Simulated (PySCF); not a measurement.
Runs of PySCF 2.14.0 on SnS. The structure is cubic, space group Fm-3m (No. 225). Conventional cell: a = 5.800 Å, b = 5.800 Å, c = 5.800 Å, α = 90.00°, β = 90.00°, γ = 90.00°. Sn (site symmetry m-3m) is surrounded by 6 S at 2.90 Å. Around S (site symmetry m-3m) lie 6 Sn at 2.90 Å. Measurements of this composition are mostly on another form, of space group No. 62.

| task | level | potentials or basis | cell | k mesh | smearing | symmetry | density cutoff | exponents discarded below (exp_to_discard) | three-body dispersion term | band path | mesh quality | gap on the mesh (eV) | V0 of scaled cells (Å³/atom) | B0 (GPa) |
| --- | --- | --- | --- | --- | --- | --- | --- | --- | --- | --- | --- | --- | --- | --- |
| atomic charges | TPSSh | TZVP-MOLOPT-MGGA/GTH-MGGA (UZH) (potentials made for SCAN) | as given | 2 × 2 × 2 | fixed | no | 40 Ha | 0.05 1/bohr^2 | - | - | coarse | 1.12 | - | - |
| density of states | PBEsol | DZVP-MOLOPT-SR/GTH-PBE (potentials made for PBE) | as given | 8 × 8 × 8 | fermi-dirac 0.05 eV | yes | 66 Ha | 0.02 1/bohr^2 | - | - | not flagged | (b) | - | - |
| equation of state | LDA | DZVP-MOLOPT-SR/GTH-PBE (potentials made for PBE) | as given | 5 × 5 × 5 | fermi-dirac 0.05 eV | yes | 66 Ha | 0.02 1/bohr^2 | - | - | coarse | - | 24.48 | 61 |
| equation of state | PBEsol | DZVP-MOLOPT-SR/GTH-PBE (potentials made for PBE) | as given | 5 × 5 × 5 | fermi-dirac 0.05 eV | yes | 66 Ha | 0.02 1/bohr^2 | - | - | coarse | - | 24.54 | (a) |

Alike in all rows: no spin polarisation.

Task: Fill in the values left out.

Result: (a) 60; (b) 0.66.

Caveats: some runs use coarse meshes; the potentials were made for another functional, which shifts forces and pressure; the basis of atomic orbitals isn't converged, which shifts pressures, moduli and gaps; spin-orbit coupling is left out, which moves the levels of the heavy elements (some runs); the density mesh is thin for the hardest basis functions, which adds noise to energies, forces and pressure (some runs); meta-GGAs need a finer uniform grid than this (some runs); on so small a mesh gaps with full-range exact exchange can be off by tenths of an eV to over 1 eV (some runs).

A k mesh can miss the band edges, and the runs leave out spin-orbit coupling on Sn.

Runs at the PBE level aren't shown here.

Timing: 4 timed runs behind this (inputs of 2 atoms) needed 2.3 to 2.9 min of wall time each, on 2 to 4 threads of Arm Neoverse V2 or Intel Xeon 6975P-C (Granite Rapids). The hosts were shared with other jobs.
